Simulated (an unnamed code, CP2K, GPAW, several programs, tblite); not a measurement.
What each method gives for RuSe2 (Pa-3)

A 12-atom cell of RuSe2 (Pa-3) from a materials database, relaxed with r2SCAN in the unnamed code, was computed with several methods. The symmetry is Pa-3 (No. 205, cubic); a = 5.971 Å in the conventional setting, 17.74 Å³ an atom. Ru is surrounded by 6 Se at 2.49 Å; Se is surrounded by 1 Se at 2.48 Å and 3 Ru at 2.49 Å. No spin polarisation and no zero-point or thermal motion.

```xyz
12
Lattice="5.9708 0.0000 0.0000 0.0000 5.9708 0.0000 0.0000 0.0000 5.9708" Properties=species:S:1:pos:R:3 pbc="T T T"
Ru    0.0000    2.9854    2.9854
Ru    2.9854    2.9854    0.0000
Ru    2.9854    0.0000    2.9854
Ru    0.0000    0.0000    0.0000
Se    2.2704    0.7150    5.2558
Se    0.7150    5.2558    2.2704
Se    5.2558    2.2704    0.7150
Se    3.7004    3.7004    3.7004
Se    2.2704    2.2704    2.2704
Se    0.7150    3.7004    5.2558
Se    5.2558    0.7150    3.7004
Se    3.7004    5.2558    0.7150
```

Gaps and times are for a single point on this cell; volume and bulk modulus come from each method's own relaxation or energy curve at fixed shape, which is too stiff where a cell has free coordinates or axes. Times are rough, from shared hosts (Intel Xeon Platinum 8488C), and each method has its own mesh and cell size. A double dagger marks a value from a curve with shape and coordinates held. GFN1-xTB (tblite), GFN2-xTB (tblite) treat a cluster of cells at its zone centre, which samples few k points: where these miss a band edge, the gap comes out too large for that reason alone. Gaps from k meshes are read at a limited set of points (mesh, symmetry points, PBE's band edges), so each method's own least gap may be somewhat smaller. xTB and the PM methods were fitted mostly to molecules, and can miss a solid's gap by electronvolts. Minimal bases can be far off for gaps. GLLB-SC's gap includes the derivative discontinuity. d marks a direct gap, i an indirect one (no mark: not told apart), a dash a value that wasn't computed or didn't pass its checks.

| method | kind | gap (eV) | own volume (Å³/atom) | bulk modulus (GPa) | atoms computed | processor time |
| --- | --- | --- | --- | --- | --- | --- |
| light PBE (260 eV and a coarse mesh) | light plane-wave | 0.33 i | – | – | 12 | 5.9 s |
| PBE | semilocal | 0.35 i | 17.98 | 140‡ | 12 | 16 s |
| PBE/SZV (CP2K) | small basis | 0.17 i | – | – | 12 | – |
| GFN1-xTB (tblite) | tight binding | 0.68 | 17.12‡ | 113‡ | 96 | – |
| r2SCAN | semilocal | 0.50 i | 17.74 | 149‡ | 12 | 33 s |
| GFN2-xTB (tblite) | tight binding | 0.98 | – | – | 96 | – |
| PBE/DZVP (CP2K) | small basis | 0.32 i | 18.22‡ | 137‡ | 12 | – |
| GLLB-SC (GPAW) | model potential | 1.24 | – | – | 12 | – |

Against r2SCAN (0.50 eV) and with closed or daggered gaps left aside, the nearest gap at the points sampled is that of PBE (-0.15 eV) and the farthest that of GLLB-SC (GPAW) (+0.74 eV). r2SCAN is only a yardstick of convenience: semilocal gaps usually lie below measured ones, which GLLB-SC and hybrids aim to mend.

Volumes against r2SCAN's: PBE +1.4 %.

Runs without a result: PM7 (MOPAC) (single point).

Spin-orbit coupling is left out.
